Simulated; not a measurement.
All numbers below come from an electronic-structure code, DFT PBE, scalar-relativistic, plane waves, PAW. All cells share a 420 eV cutoff and Γ-centred k meshes spaced at most about 0.3 Å⁻¹ (2π included). No spin polarisation.

Temperature and zero-point effects are left out.

Compare these two cells of ZnPtC₆N₆, each relaxed at this level.

1.

```
CELL_PARAMETERS angstrom
0.00000 5.32480 5.32480
5.32480 0.00000 5.32480
5.32480 5.32480 0.00000
ATOMIC_POSITIONS crystal
Zn 0.50000 0.50000 0.50000
Pt 0.00000 0.00000 0.00000
C 0.18955 0.18955 0.81045
C 0.81045 0.81045 0.18955
C 0.81045 0.18955 0.18955
C 0.18955 0.81045 0.81045
C 0.18955 0.81045 0.18955
C 0.81045 0.18955 0.81045
N 0.29838 0.29838 0.70162
N 0.70162 0.70162 0.29838
N 0.70162 0.29838 0.29838
N 0.29838 0.70162 0.70162
N 0.29838 0.70162 0.29838
N 0.70162 0.29838 0.70162
```

2.

```
CELL_PARAMETERS angstrom
0.00000 5.37538 5.37538
5.37538 0.00000 5.37538
5.37538 5.37538 0.00000
ATOMIC_POSITIONS crystal
Zn 0.00000 0.00000 0.00000
Pt 0.50000 0.50000 0.50000
C 0.79331 0.20669 0.20669
C 0.20669 0.79331 0.20669
C 0.20669 0.20669 0.79331
C 0.20669 0.79331 0.79331
C 0.79331 0.20669 0.79331
C 0.79331 0.79331 0.20669
N 0.68475 0.31525 0.31525
N 0.31525 0.68475 0.31525
N 0.31525 0.31525 0.68475
N 0.31525 0.68475 0.68475
N 0.68475 0.31525 0.68475
N 0.68475 0.68475 0.31525
```

Task: Which arrangement of the elements on these sites is preferred, and by what margin?

Result: Cell 1 is lower, by 0.31 eV/atom. The two share one framework of sites and differ in which element sits where. Cell 1 has space group Fm-3m (No. 225), 21.6 Å³/atom and a gap of 5.05 eV on its mesh; cell 2 has space group Fm-3m (No. 225), 22.2 Å³/atom and a gap of 2.79 eV. The shortest distance is 1.16 Å (C–N) in cell 1 and 1.17 Å (C–N) in cell 2. Even the lower one lies +0.32 eV/atom against the reference forms of the elements (uncorrected), so neither is stable at this level. In cell 1, Zn is surrounded by 6 N at 2.15 Å; around Pt lie 6 C at 2.02 Å; C is surrounded by 1 N at 1.16 Å and 1 Pt at 2.02 Å; N is surrounded by 1 C at 1.16 Å and 1 Zn at 2.15 Å. In cell 2, Zn is surrounded by 6 C at 2.22 Å; Pt is surrounded by 6 N at 1.99 Å; C is surrounded by 1 N at 1.17 Å and 1 Zn at 2.22 Å; around N lie 1 C at 1.17 Å and 1 Pt at 1.99 Å. Origin: cell 1, reached from a measured cell (COD); cell 2, invented.

These runs have no spin–orbit coupling, which can matter for Pt. Kohn–Sham gaps at this level usually fall short of measured ones. Cells relaxed within their symmetry can be saddle points.
